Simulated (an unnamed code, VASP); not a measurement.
Given: the input of a run of the unnamed code on TiH.

input.yaml

```yaml
crystal:
  lattice:
    - [2.9474928546, 0.0, 0.0]
    - [0.0, 2.9474928546, 0.0]
    - [0.0, 0.0, 4.56814048]
  atoms:
    - { symbol: Ti, position: [0.0, 0.5, 0.0] }
    - { symbol: Ti, position: [0.5, 0.0, 0.5] }
    - { symbol: H, position: [0.0, 0.0, 0.75] }
    - { symbol: H, position: [0.0, 0.0, 0.25] }
hamiltonian:
  xc: { exchange: pbe, correlation: pbe, exx: { coeff: 0.3, omega: 0.2 } }
  pseudopotentials: { kind: paw }
kpoints:
  mp_grid: { grid: [5, 5, 3] }
scf:
  occupations: { method: fermi_dirac, width: 0.05 }
output:
  forces: true
  stress: true
  eigenvalues: true
```

Potentials or basis: unnamed-code PAW.

Launch:

```sh
$ dft run input.yaml --threads 2 --pin off --max-ram 5632MiB --backend cpu --events-out ev --progress --plain --runs-dir out
```

Translate it to VASP 6.6.1. Potentials there: VASP PAW PBE potentials, release 64 (Ti_sv, H).

As run (the cutoff follows the program's own potentials):

Contents of POSCAR:

```
TiH
1.0
    2.9474928546      0.0000000000      0.0000000000
    0.0000000000      2.9474928546      0.0000000000
    0.0000000000      0.0000000000      4.5681404800
Ti H
2 2
Direct
    0.0000000000      0.5000000000      0.0000000000
    0.5000000000      0.0000000000      0.5000000000
    0.0000000000      0.0000000000      0.7500000000
    0.0000000000      0.0000000000      0.2500000000
```

The input INCAR.step1:

```
ALGO = Normal
EDIFF = 1E-5
ENCUT = 520
GGA = PE
ISIF = 2
ISMEAR = -1
LASPH = T
LCHARG = F
LREAL = F
LWAVE = T
NBANDS = 21
NELM = 60
PREC = Accurate
SIGMA = 0.05
```

INCAR.step2

```
AEXX = 0.3
ALGO = Normal
EDIFF = 1E-6
ENCUT = 520
GGA = PE
HFSCREEN = 0.2
ISIF = 2
ISMEAR = -1
ISTART = 1
LASPH = T
LCHARG = F
LHFCALC = T
LREAL = F
LWAVE = F
NBANDS = 21
NELM = 60
PREC = Accurate
PRECFOCK = Fast
SIGMA = 0.05
```

Contents of KPOINTS:

```
k-points
0
Gamma
  5 5 3
```

Potentials or basis: VASP PAW PBE potentials, release 64 (Ti_sv, H).

Run with:

```bash
$ cat potpaw_PBE.64/Ti_sv/POTCAR potpaw_PBE.64/H/POTCAR > POTCAR
$ cp INCAR.step1 INCAR
$ mpirun -np 1 vasp_std > vasp.out
$ cp INCAR.step2 INCAR
$ mpirun -np 1 vasp_std > vasp.out
```

Both were run:

|  | VASP | unnamed code | unnamed code less VASP |
| --- | --- | --- | --- |
| gap on the k mesh at the Fermi level (eV) | none | none | - |
| pressure (GPa) | -3.4 | -3.2 | +0.25 |
| largest component of the traceless stress (GPa) | 1.47 | 1.43 | -0.038 |

A gap of «none» marks a metal or a gap that the smearing closes.

Caveats: the k mesh is coarse (spacing up to 0.46 Å⁻¹), so the values aren't converged, least of all with exact exchange; the PAW data sets were made with another functional, which shifts forces and pressure a little (VASP); the PAW data sets come from PBE, with cores solved anew for the run's functional, which leaves a small shift of forces and pressure (unnamed code); the thresholds are loose for stress (unnamed code).

How long it took:

|  | unnamed code | VASP |
| --- | --- | --- |
| wall time | 16 s | not given |
| run on | 2 threads | 1 core |
| processor | AMD EPYC 7R13 (Zen 3) | Intel Xeon Platinum 8488C (Sapphire Rapids) |
| GPUs | 1 NVIDIA H100 GPU | none |
| launch command | not recorded | `mpirun -np 1 vasp_std > vasp.out` |

Each time is that of a single run on a shared host, so it is rough. A time includes anything else that the run computed. The unnamed code was a development build.
